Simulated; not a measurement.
NbPd2, 3 atoms in the cell. The typed cell holds 3 atoms: a = 4.869 Å, b = 4.869 Å, c = 4.869 Å, α = 146.15°, β = 132.21°, γ = 59.84°. The cell comes from a database or a generator and needn't be the stable form of this composition. The cell isn't the ideal one: atoms moved at random, drawn with an rms of 0.05 Å.

* Program: an electronic-structure code
* Task: single point
* Functional: PBE
* Potentials or basis: built-in PAW
* Cutoff: 420 eV (not typed: the program's choice for these potentials)
* k mesh: 11 × 11 × 11
* Occupations: fermi-dirac, width 0.05 eV
* Spin: no spin polarisation

Potentials or basis: built-in PAW.

The run is started by

```bash
$ dft run input.yaml --threads 2 --pin off --max-ram 5120MiB --backend cpu --events-out ev --progress --plain --runs-dir out
```

Hardware: 2 threads of Arm Neoverse V1 (shared host).

Problem. How long does it take, and how much memory?

Solution. Wall time 33 s on 2 threads of Arm Neoverse V1 (shared host), peak memory 0.97 GiB. Counts: scf iterations 6, plane waves 941, k points 666, bands 30.
